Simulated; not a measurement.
# Ca2InN: a trial structure relaxed, part 2 of 3

Aim: relax Ca2InN from this start, structure reported for this formula (Cmcm, No. 63), and see where it ends.

DFT PBE, scalar-relativistic, plane waves, PAW. Earlier steps stand in the parts before.

### Step 3. The relaxation

input.yaml

```yaml
crystal:
  lattice:
    - [1.766, -10.102, 0.0]
    - [1.766, 10.102, 0.0]
    - [0.0, 0.0, 4.969]
  atoms:
    - { symbol: Ca, position: [0.78124, 0.21876, 0.25] }
    - { symbol: Ca, position: [0.21876, 0.78124, 0.75] }
    - { symbol: Ca, position: [0.62006, 0.37994, 0.25] }
    - { symbol: Ca, position: [0.37994, 0.62006, 0.75] }
    - { symbol: In, position: [0.96137, 0.03863, 0.25] }
    - { symbol: In, position: [0.03863, 0.96137, 0.75] }
    - { symbol: "N", position: [0.19906, 0.80094, 0.25] }
    - { symbol: "N", position: [0.80094, 0.19906, 0.75] }
basis:
  ecutwfc: 420
kpoints:
  mp_grid: { grid: [12, 12, 8] }
hamiltonian:
  xc: pbe
scf:
  occupations: { method: gaussian, width: 0.1 }
output:
  forces: true
  stress: true
  eigenvalues: true
relax:
  adjacent_minimum: "off"
  f_tol: 0.01
  max_steps: 80
  cell: { stress_tol: 0.05 }
```

Command:

```console
dft run input.yaml --threads 1 --pin off --max-ram 2560MiB --backend cpu --events-out ev --progress --plain --runs-dir out
```

Log:

```text
Warning: RAYON_NUM_THREADS=1 ignored (pool sized by the plan → 1); use --threads N
basis.fft_grid_basis auto: the FFT boxes are laid along the combinations [[1, 1, 0], [0, 1, 0], [0, 0, 1]] of the cell's own vectors, 3.532, 10.255 and 4.969 Å long. The dense box has 24×72×36 points. Along the cell's own vectors, as sized, it would have 72×72×36, 3.00 times as many. Of the 8 symmetry operations that the crystal satisfies within crystal.symmetry.tolerance (time reversal apart; of a slab, those that keep its plane) the dense box along the cell's own vectors carries 8, and the one as laid loses 4 of those. basis.fft_grid_basis: typed keeps the cell's own vectors: state it where this run's energies or levels are differenced outside the engine with another run's, or held beside a run that keeps those vectors.
Engine: dft, aarch64-unknown-linux-gnu
Pseudopotentials: kind: paw
Pseudopotential: Ca, paw, valence charge 10, recommended cutoff 420 eV (normal), Ca.paw
Pseudopotential: In, paw, valence charge 13, recommended cutoff 420 eV (normal), In.paw
Pseudopotential: N, paw, valence charge 5, recommended cutoff 420 eV (normal), N.paw
Functional definition: PBE
  parameter kappa = 0.804
  parameter beta = 0.06672455060314922
  exchange = pbe_x(kappa = kappa, mu = beta*pi^2/3)
  correlation = pbe_c(beta = beta)
Crystal: 8 atoms, lattice volume = 177.295 Å³
Basis set: ecut = 420 eV, 3481 PW (Γ), FFT grids on a1+a2, a2, a3, exchange–correlation on 48×144×72 points (8 copies of the dense FFT grid, shifted against one another)
Bands: 46, of which v1, the nominal top of the filled ones, is band 38 counted from 1 (37 counted from 0)
Symmetry: 8 space group operations
Space group: Cmcm (ITA 63), of the structure as read, at distance tolerance 5.6e-5 Å
k-points: 215 of 1152
Non-local potential: Ca, projectors of the file, l = 0: 3, l = 1: 2, l = 2: 2
Non-local potential: In, projectors of the file, l = 0: 2, l = 1: 2, l = 2: 2, l = 3: 2
Non-local potential: N, projectors of the file, l = 0: 2, l = 1: 2, l = 2: 1
PAW form: soft (Blöchl's): semilocal exchange-correlation on the pseudo side does not see the compensation charge
PAW one-centre angular grid: Ca, 110 points (default); XC on 64 Gauss nodes
PAW one-centre angular grid: In, 590 points (default); XC on 64 Gauss nodes
PAW one-centre angular grid: N, 110 points (default); XC on 64 Gauss nodes
Initial density: superposition of atomic densities (neutral atoms: chi_scale 0, normalization atom), corrected by the library's trained network
Initial wavefunctions: pseudopotential atomic-orbital guess
Functional: x = pbe(κ = 0.804, μ = 0.2195149727645171), c = pbe(β = 0.06672455060314922)
SCF iter   1: F=—  HF=-19236.639971 eV  |F-HF|=—  |Δ(HF+E_count)|=         —  Δρ=1.69e-3  dr2=1.29e-2  ethr=1.77e-3  ⟨swp⟩=11.0  Hψ=47543  notcnv=0
preconditioner: auto → Kerker (q_TF=auto, 2.369 Å⁻¹)  [metal: Δε(μ)=0.002 eV  Ē_g=15.432 eV  σ=0.100 eV  W_gap=0.01  n_scr=40 (ndim 8)  ℏωp=23.0 eV  f_vac=0.000  D(μ)=3.07/eV (n_scr^D=10)]
SCF iter   2: F=—  HF=-19236.641502 eV  |F-HF|=—  |Δ(HF+E_count)|=   1.53e-3  Δρ=1.11e-3  dr2=6.04e-3  ethr=1.70e-5  ⟨swp⟩=2.0  Hψ=13353  notcnv=0
SCF iter   3: F=—  HF=-19236.641313 eV  |F-HF|=—  |Δ(HF+E_count)|=   1.90e-4  Δρ=8.72e-4  dr2=5.31e-3  ethr=7.95e-6  ⟨swp⟩=2.0  Hψ=11884  notcnv=0
SCF iter   4: F=—  HF=-19236.640709 eV  |F-HF|=—  |Δ(HF+E_count)|=   6.04e-4  Δρ=3.67e-4  dr2=1.11e-3  ethr=6.99e-6  ⟨swp⟩=2.0  Hψ=9768  notcnv=0
SCF iter   5: F=—  HF=-19236.640615 eV  |F-HF|=—  |Δ(HF+E_count)|=   9.39e-5  Δρ=1.48e-4  dr2=1.28e-4  ethr=1.46e-6  ⟨swp⟩=2.0  Hψ=10746  notcnv=0
SCF iter   6: F=—  HF=-19236.640594 eV  |F-HF|=—  |Δ(HF+E_count)|=   2.04e-5  Δρ=4.34e-5  dr2=1.11e-5  ethr=1.69e-7  ⟨swp⟩=2.0  Hψ=11358  notcnv=0
SCF iter   7: F=—  HF=-19236.640658 eV  |F-HF|=—  |Δ(HF+E_count)|=   6.35e-5  Δρ=2.14e-5  dr2=1.50e-6  ethr=1.47e-8  ⟨swp⟩=2.1  Hψ=11935  notcnv=0
SCF iter   8: F=-19236.640658 eV  HF=-19236.640658 eV  |F-HF|=2.08e-8  |Δ(HF+E_count)|=   9.38e-9  Δρ=4.47e-6  dr2=5.31e-8  ethr=1.32e-10  ⟨swp⟩=9.0  Hψ=48040  notcnv=0
SCF 1 converged in 8 iterations: F = -19236.640658 eV  dr2 = 5.31e-8
relax step   1: F+E_penalty+E_count = -19236.64065785 eV  Δ(F+E_penalty+E_count) = +0.000e0 eV  max|allowed force component| = 1.895e-1 eV/Å  Δτ_max = 0.0000 Å  P = +0.266 GPa  Ω = 177.295 Å³  (8 SCF iters, dr2 threshold 1.00e-7 eV, accepted)
Crystal: 8 atoms, lattice volume = 179.103 Å³
Basis set: ecut = 420 eV, 3507 PW (Γ), FFT grids on a1+a2, a2, a3, exchange–correlation on 48×144×72 points (8 copies of the dense FFT grid, shifted against one another)
Initial density: handed on by an earlier stage of this run
Initial wavefunctions: those handed on with the density
iter 1 solved again at ethr=4.57e-5 eV; its pass at ethr=3.10e-3 eV (dr2=3.48e-2 eV) is discarded
SCF iter   1: F=—  HF=-19236.664173 eV  |F-HF|=—  |Δ(HF+E_count)|=         —  Δρ=3.66e-3  dr2=3.45e-2  ethr=4.57e-5  ⟨swp⟩=1.2  Hψ=55207  notcnv=0
preconditioner: auto → Kerker (q_TF=auto, 2.365 Å⁻¹)  [metal: Δε(μ)=0.010 eV  Ē_g=15.413 eV  σ=0.100 eV  W_gap=0.05  n_scr=40 (ndim 8)  ℏωp=22.9 eV  f_vac=0.000  D(μ)=2.55/eV (n_scr^D=10)]
SCF iter   2: F=—  HF=-19236.659923 eV  |F-HF|=—  |Δ(HF+E_count)|=   4.25e-3  Δρ=1.90e-3  dr2=1.06e-2  ethr=4.54e-5  ⟨swp⟩=2.0  Hψ=11376  notcnv=0
SCF iter   3: F=—  HF=-19236.658646 eV  |F-HF|=—  |Δ(HF+E_count)|=   1.28e-3  Δρ=9.82e-4  dr2=5.77e-3  ethr=1.39e-5  ⟨swp⟩=2.0  Hψ=12143  notcnv=0
SCF iter   4: F=—  HF=-19236.657944 eV  |F-HF|=—  |Δ(HF+E_count)|=   7.02e-4  Δρ=2.98e-4  dr2=1.04e-3  ethr=7.59e-6  ⟨swp⟩=2.0  Hψ=11454  notcnv=0
SCF iter   5: F=—  HF=-19236.657804 eV  |F-HF|=—  |Δ(HF+E_count)|=   1.40e-4  Δρ=1.30e-4  dr2=1.78e-4  ethr=1.37e-6  ⟨swp⟩=1.9  Hψ=10419  notcnv=0
SCF iter   6: F=—  HF=-19236.657885 eV  |F-HF|=—  |Δ(HF+E_count)|=   8.01e-5  Δρ=4.91e-5  dr2=2.32e-5  ethr=2.34e-7  ⟨swp⟩=2.0  Hψ=10548  notcnv=0
SCF iter   7: F=—  HF=-19236.657882 eV  |F-HF|=—  |Δ(HF+E_count)|=   2.09e-6  Δρ=2.09e-5  dr2=2.91e-6  ethr=3.05e-8  ⟨swp⟩=2.0  Hψ=10721  notcnv=0
SCF iter   8: F=-19236.657882 eV  HF=-19236.657882 eV  |F-HF|=8.34e-8  |Δ(HF+E_count)|=   3.73e-7  Δρ=8.26e-6  dr2=2.04e-7  ethr=1.05e-9  ⟨swp⟩=7.5  Hψ=39403  notcnv=0
the search or the solves at the SCF's close seem to have found levels that the self-consistency loop had missed (the run counts 4). By its estimate they hold under 1e-12 electrons; where the run keeps them, the occupations were computed again with them
SCF 2 converged in 8 iterations: F = -19236.657882 eV  dr2 = 2.04e-7
relax step   2: F+E_penalty+E_count = -19236.65788200 eV  Δ(F+E_penalty+E_count) = -1.722e-2 eV  max|allowed force component| = 1.056e-1 eV/Å  Δτ_max = 0.0585 Å  P = -0.016 GPa  Ω = 179.103 Å³  energy of the carried Pulay correction = -1.289e-3 eV  (8 SCF iters, dr2 threshold 8.00e-7 eV, accepted)
Crystal: 8 atoms, lattice volume = 179.469 Å³
Basis set: ecut = 420 eV, 3511 PW (Γ), FFT grids on a1+a2, a2, a3, exchange–correlation on 48×144×72 points (8 copies of the dense FFT grid, shifted against one another)
iter 1 solved again at ethr=9.22e-6 eV; its pass at ethr=3.10e-3 eV (dr2=7.01e-3 eV) is discarded
SCF iter   1: F=—  HF=-19236.660697 eV  |F-HF|=—  |Δ(HF+E_count)|=         —  Δρ=1.89e-3  dr2=7.02e-3  ethr=9.22e-6  ⟨swp⟩=2.0  Hψ=43986  notcnv=0
preconditioner: auto → Kerker (q_TF=auto, 2.364 Å⁻¹)  [metal: Δε(μ)=0.016 eV  Ē_g=15.414 eV  σ=0.100 eV  W_gap=0.09  n_scr=40 (ndim 8)  ℏωp=22.9 eV  f_vac=0.000  D(μ)=2.67/eV (n_scr^D=10)]
SCF iter   2: F=—  HF=-19236.659449 eV  |F-HF|=—  |Δ(HF+E_count)|=   1.25e-3  Δρ=1.03e-3  dr2=2.58e-3  ethr=9.22e-6  ⟨swp⟩=2.2  Hψ=14182  notcnv=0
SCF iter   3: F=—  HF=-19236.658971 eV  |F-HF|=—  |Δ(HF+E_count)|=   4.78e-4  Δρ=4.50e-4  dr2=5.99e-4  ethr=3.39e-6  ⟨swp⟩=2.0  Hψ=15897  notcnv=0
SCF iter   4: F=—  HF=-19236.658938 eV  |F-HF|=—  |Δ(HF+E_count)|=   3.29e-5  Δρ=1.53e-4  dr2=1.60e-4  ethr=7.88e-7  ⟨swp⟩=2.0  Hψ=12459  notcnv=0
SCF iter   5: F=—  HF=-19236.658920 eV  |F-HF|=—  |Δ(HF+E_count)|=   1.77e-5  Δρ=5.03e-5  dr2=3.14e-5  ethr=2.10e-7  ⟨swp⟩=1.6  Hψ=10150  notcnv=0
SCF iter   6: F=—  HF=-19236.658917 eV  |F-HF|=—  |Δ(HF+E_count)|=   3.05e-6  Δρ=1.89e-5  dr2=4.54e-6  ethr=4.13e-8  ⟨swp⟩=1.9  Hψ=10634  notcnv=0
SCF iter   7: F=-19236.658917 eV  HF=-19236.658917 eV  |F-HF|=3.83e-7  |Δ(HF+E_count)|=   4.34e-7  Δρ=7.01e-6  dr2=4.87e-7  ethr=9.17e-10  ⟨swp⟩=4.6  Hψ=36888  notcnv=0
SCF 3 converged in 7 iterations: F = -19236.658917 eV  dr2 = 4.87e-7
relax step   3: F+E_penalty+E_count = -19236.65891661 eV  Δ(F+E_penalty+E_count) = -1.035e-3 eV  max|allowed force component| = 7.871e-2 eV/Å  Δτ_max = 0.0291 Å  P = -0.002 GPa  Ω = 179.469 Å³  energy of the carried Pulay correction = -1.548e-3 eV  (7 SCF iters, dr2 threshold 6.97e-7 eV, accepted)
Crystal: 8 atoms, lattice volume = 179.178 Å³
iter 1 solved again at ethr=1.74e-6 eV; its pass at ethr=3.10e-3 eV (dr2=1.32e-3 eV) is discarded
SCF iter   1: F=—  HF=-19236.661068 eV  |F-HF|=—  |Δ(HF+E_count)|=         —  Δρ=8.32e-4  dr2=1.65e-3  ethr=1.74e-6  ⟨swp⟩=2.1  Hψ=42193  notcnv=0
preconditioner: auto → Kerker (q_TF=auto, 2.365 Å⁻¹)  [metal: Δε(μ)=0.015 eV  Ē_g=15.403 eV  σ=0.100 eV  W_gap=0.08  n_scr=40 (ndim 8)  ℏωp=22.9 eV  f_vac=0.000  D(μ)=2.68/eV (n_scr^D=10)]
SCF iter   2: F=—  HF=-19236.660792 eV  |F-HF|=—  |Δ(HF+E_count)|=   2.75e-4  Δρ=4.15e-4  dr2=3.08e-4  ethr=1.74e-6  ⟨swp⟩=2.1  Hψ=14061  notcnv=0
SCF iter   3: F=—  HF=-19236.660815 eV  |F-HF|=—  |Δ(HF+E_count)|=   2.22e-5  Δρ=1.95e-4  dr2=1.18e-4  ethr=4.06e-7  ⟨swp⟩=2.0  Hψ=15668  notcnv=0
SCF iter   4: F=—  HF=-19236.660791 eV  |F-HF|=—  |Δ(HF+E_count)|=   2.31e-5  Δρ=5.22e-5  dr2=8.80e-6  ethr=1.55e-7  ⟨swp⟩=2.0  Hψ=15601  notcnv=0
SCF iter   5: F=—  HF=-19236.660791 eV  |F-HF|=—  |Δ(HF+E_count)|=   8.60e-7  Δρ=1.77e-5  dr2=1.76e-6  ethr=1.16e-8  ⟨swp⟩=2.0  Hψ=14062  notcnv=0
SCF iter   6: F=-19236.660790 eV  HF=-19236.660790 eV  |F-HF|=3.21e-7  |Δ(HF+E_count)|=   1.02e-8  Δρ=5.11e-6  dr2=3.71e-7  ethr=5.09e-10  ⟨swp⟩=6.3  Hψ=36811  notcnv=0
SCF 4 converged in 6 iterations: F = -19236.660790 eV  dr2 = 3.71e-7
relax step   4: F+E_penalty+E_count = -19236.66079017 eV  Δ(F+E_penalty+E_count) = -1.874e-3 eV  max|allowed force component| = 5.850e-3 eV/Å  Δτ_max = 0.0120 Å  P = -0.018 GPa  Ω = 179.178 Å³  energy of the carried Pulay correction = -1.342e-3 eV  (6 SCF iters, dr2 threshold 3.87e-7 eV, accepted)
Initial wavefunctions: pseudopotential atomic-orbital guess (no wavefunctions were taken with the density)
iter 1 solved again at ethr=2.14e-7 eV; its pass at ethr=3.10e-3 eV (dr2=1.62e-4 eV) is discarded
SCF iter   1: F=—  HF=-19236.662258 eV  |F-HF|=—  |Δ(HF+E_count)|=         —  Δρ=5.00e-5  dr2=7.82e-7  ethr=2.14e-7  ⟨swp⟩=3.0  Hψ=70038  notcnv=0
preconditioner: auto → Kerker (q_TF=auto, 2.365 Å⁻¹)  [metal: Δε(μ)=0.016 eV  Ē_g=15.407 eV  σ=0.100 eV  W_gap=0.09  n_scr=40 (ndim 8)  ℏωp=22.9 eV  f_vac=0.000  D(μ)=2.68/eV (n_scr^D=10)]
SCF iter   2: F=—  HF=-19236.662344 eV  |F-HF|=—  |Δ(HF+E_count)|=   8.62e-5  Δρ=2.60e-5  dr2=4.35e-7  ethr=1.03e-9  ⟨swp⟩=2.0  Hψ=17776  notcnv=0
SCF iter   3: F=—  HF=-19236.662345 eV  |F-HF|=—  |Δ(HF+E_count)|=   1.02e-6  Δρ=9.69e-6  dr2=1.31e-7  ethr=5.72e-10  ⟨swp⟩=2.0  Hψ=12273  notcnv=0
SCF iter   4: F=—  HF=-19236.662345 eV  |F-HF|=—  |Δ(HF+E_count)|=   1.40e-7  Δρ=1.82e-6  dr2=5.41e-8  ethr=1.72e-10  ⟨swp⟩=2.0  Hψ=12473  notcnv=0
SCF iter   5: F=—  HF=-19236.662345 eV  |F-HF|=—  |Δ(HF+E_count)|=   6.72e-9  Δρ=9.71e-7  dr2=8.17e-9  ethr=7.12e-11  ⟨swp⟩=1.8  Hψ=10124  notcnv=0
SCF iter   6: F=—  HF=-19236.662345 eV  |F-HF|=—  |Δ(HF+E_count)|=  6.48e-10  Δρ=3.36e-7  dr2=1.41e-10  ethr=1.08e-11  ⟨swp⟩=2.0  Hψ=11298  notcnv=0
SCF iter   7: F=-19236.662345 eV  HF=-19236.662345 eV  |F-HF|=1.09e-11  |Δ(HF+E_count)|=  1.35e-10  Δρ=5.81e-8  dr2=1.03e-11  ethr=1.00e-12  ⟨swp⟩=4.9  Hψ=33006  notcnv=0
SCF 5 converged in 7 iterations: F = -19236.662345 eV  dr2 = 1.03e-11
relax step   5: F+E_penalty+E_count = -19236.66234529 eV  Δ(F+E_penalty+E_count) = -1.555e-3 eV  max|allowed force component| = 5.770e-3 eV/Å  Δτ_max = 0.0000 Å  P = -0.007 GPa  Ω = 179.178 Å³  stress off target by 2.29e-2 GPa  SCF on the basis re-selected at this cell (its energy is not comparable with the rows above)  (7 SCF iters)
basis re-selected at this cell: Δ(F+E_penalty+E_count) = -1.555e-3 eV, ΔP = +0.011 GPa vs the last step (what re-selecting the basis moved, of the pressure what is left beyond the Pulay correction that the steps carried, after the strain that the cell walked since its last selection, with what the two solves' SCF thresholds leave and, on support functions, any second-order correction that the steps lacked; it is no measure of the basis error at this ecutwfc). This SCF's stress stands 2.29e-2 GPa from its target on what of the cell is left free (relax.cell.stress_tol is 5.00e-2 GPa) and its largest allowed force component is 5.77e-3 eV/Å (relax.f_tol is 1.00e-2 eV/Å): within both
SCF converged after 7 iterations
Free energy (F): -19236.662345 eV
Harris-Foulkes:  -19236.662345 eV  (|F-HF|=1.09e-11)
Internal energy: -19236.648942 eV  (E = F + TS)
E sigma→0 (E₀):  -19236.655644 eV
Entropy (-TS):   -0.013403 eV (-1.675 meV/atom)
Fermi energy:    7.928607 eV
--- Per-component energies (eV) ---
  E_band       = -583.032894
  E_kinetic    = 1859.490476
  E_local      = -5671.733633  (includes V_loc(G=0)·N_el)
  E_nonlocal   = 1077.535135
  E_hartree    = 2044.343940
  E_xc         = -1103.623494
  E_vxc        = -1041.038639  (∫ρ·V_xc dr)
  E_paw        = -11992.837634  (= ΣΔE_a)
  E_vpaw       = -895.974361  (= ΣTr[D̂ρ^β])
  E_aug_tail   = 0.000209  (compensation charges beyond the density's cutoff)
  E_ewald      = -5449.823940
  E_smearing   = -0.013403  (= −TS)
  E_closure    = -0.000000  (closes the sum)
  Σ components = -19236.662345   (vs F -19236.662345, Δ=0.00e0)
--- Forces (eV/Å), atoms counted from 1 ---
  atom   1  Ca     0.00000000     0.00472710     0.00000000
  atom   2  Ca    -0.00000000    -0.00472710    -0.00000000
  atom   3  Ca    -0.00000000    -0.00155014    -0.00000000
  atom   4  Ca     0.00000000     0.00155014     0.00000000
  atom   5  In     0.00000000     0.00034200     0.00000000
  atom   6  In    -0.00000000    -0.00034200     0.00000000
  atom   7  N     -0.00000000    -0.00576986     0.00000000
  atom   8  N      0.00000000     0.00576986    -0.00000000
  max |Σ_I F_I| component: 1.73e-18 eV/Å
--- Stress (GPa, compression-positive) ---
       -0.022935       0.000000      -0.000000
        0.000000       0.004824       0.000000
       -0.000000       0.000000      -0.004168
  P = ⅓ Tr σ = -0.0074 GPa (-0.074 kbar)
--- Band table (eV; the first three rows and the last of 215) ---
  k-point 0: bands = ["-32.0374", "-32.0362", "-31.5032", "-31.4232", "-13.2440", "-13.2341", "-13.1794", "-13.1411", "-12.9062", "-12.9000", "-12.6870", "-12.6085", "-12.5608", "-12.5484", "-12.4128", "-12.2829", "-6.4924", "-6.4680", "-6.3607", "-6.3121", "-6.2601", "-6.2463", "-6.1908", "-6.1595", "-6.1338", "-6.0691", "-3.8246", "-3.5425", "0.5596", "3.5710", "6.1426", "6.3529", "6.6959", "6.9006", "6.9668", "6.9791", "7.2184", "7.2562", "8.7573", "9.6503", "10.4335", "10.7868", "11.2896", "11.7065", "12.1174", "12.2682"]
  k-point 1: bands = ["-32.0373", "-32.0361", "-31.5002", "-31.4262", "-13.2436", "-13.2366", "-13.1842", "-13.1445", "-12.9056", "-12.9000", "-12.6892", "-12.6134", "-12.5556", "-12.5313", "-12.4188", "-12.2920", "-6.4916", "-6.4809", "-6.3507", "-6.3111", "-6.2506", "-6.2425", "-6.1895", "-6.1872", "-6.1343", "-6.0530", "-3.7836", "-3.5241", "0.6537", "3.5422", "5.8219", "6.0041", "6.5793", "6.6667", "7.0075", "7.2018", "7.2396", "7.2975", "9.4178", "9.7353", "9.8930", "10.8450", "11.6152", "11.8797", "12.1108", "12.2293"]
  k-point 2: bands = ["-32.0370", "-32.0361", "-31.4916", "-31.4350", "-13.2434", "-13.2423", "-13.1930", "-13.1544", "-12.9040", "-12.8998", "-12.6896", "-12.6274", "-12.5405", "-12.4905", "-12.4356", "-12.3168", "-6.4988", "-6.4907", "-6.3399", "-6.3076", "-6.2619", "-6.2428", "-6.1937", "-6.1778", "-6.1367", "-6.0383", "-3.6793", "-3.4828", "0.9344", "3.3093", "5.2175", "5.6534", "6.3436", "6.6526", "6.9849", "7.1646", "7.1986", "7.3883", "9.3699", "9.8542", "10.5971", "10.9709", "11.4424", "11.9650", "12.1450", "12.2251"]
  k-point 214: bands = ["-32.0363", "-32.0363", "-31.4635", "-31.4635", "-13.2480", "-13.2480", "-13.1851", "-13.1851", "-12.9007", "-12.9007", "-12.6671", "-12.6671", "-12.4892", "-12.4892", "-12.3944", "-12.3944", "-6.4998", "-6.4998", "-6.3191", "-6.3191", "-6.2899", "-6.2899", "-6.1526", "-6.1526", "-6.0803", "-6.0803", "-3.4749", "-3.4749", "2.0017", "2.0017", "5.4263", "5.4263", "5.9291", "5.9291", "7.0653", "7.0653", "7.1277", "7.1277", "10.3074", "10.3074", "10.5144", "10.5144", "11.3927", "11.3927", "12.4017", "12.4017"]
--- Relaxed structure (4 steps of the walk, 4 accepted, 1 SCFs on fresh bases) ---
  F+E_penalty+E_count = -19236.66234529 eV   max|allowed force component| = 5.770e-3 eV/Å   (the final SCF, on the basis selected at the relaxed cell)
  cell:  # Å, volume = 179.1780 Å³
    - [1.7503037157509702, -10.216269974215107, 0.0]
    - [1.7503037157509702, 10.216269974215107, 0.0]
    - [0.0, 0.0, 5.010129310163803]
  atoms:
    - { symbol: Ca, position: [0.7810948692987476, 0.21890513070125234, 0.25000000000000006] }
    - { symbol: Ca, position: [0.21890513070125234, 0.7810948692987476, 0.7500000000000001] }
    - { symbol: Ca, position: [0.6222228099873265, 0.37777719001267346, 0.25000000000000006] }
    - { symbol: Ca, position: [0.37777719001267346, 0.6222228099873265, 0.7500000000000001] }
    - { symbol: In, position: [0.9602441049720554, 0.03975589502794452, 0.25000000000000006] }
    - { symbol: In, position: [0.03975589502794452, 0.9602441049720554, 0.7500000000000001] }
    - { symbol: N, position: [0.19968634534504043, 0.8003136546549596, 0.25000000000000006] }
    - { symbol: N, position: [0.8003136546549596, 0.19968634534504043, 0.7500000000000001] }
```

Run time: 10 min. Hardware: 1 thread of Arm Neoverse V1, shared host; peak memory 1.3 GiB.

The steps of the relaxation:

| step | energy from step 1 (eV/cell) | largest force component (eV/Å) | pressure (GPa) | volume (Å³) |
| --- | --- | --- | --- | --- |
| 1 | 0.0000 | 0.1895 | 0.27 | 177.30 |
| 2 | -0.0172 | 0.1056 | -0.02 | 179.10 |
| 3 | -0.0183 | 0.0787 | 0.00 | 179.47 |
| 4 | -0.0201 | 0.0059 | -0.02 | 179.18 |
| 5 | -0.0217 | 0.0058 | -0.01 | 179.18 |

Step 1 is the start. Step 5 repeats the geometry before it on a plane-wave basis chosen anew for that cell, so its energy need not be comparable with the rows above.

Lengths and angles in the start's conventional setting:

|  | before | after | change |
| --- | --- | --- | --- |
| a (Å) | 3.532 | 3.501 | -0.9 % |
| b (Å) | 20.204 | 20.433 | +1.1 % |
| c (Å) | 4.969 | 5.010 | +0.8 % |
| volume (Å³/atom) | 22.16 | 22.40 | +1.1 % |
| shortest distance (Å) | 2.380 | 2.360 | -0.9 % |
| space group (0.01 Å) | Cmcm | Cmcm | same |

The run keeps the 8 symmetry operations of the start, so it could not have lowered the symmetry.

(Part 2 of 3 ends here.)
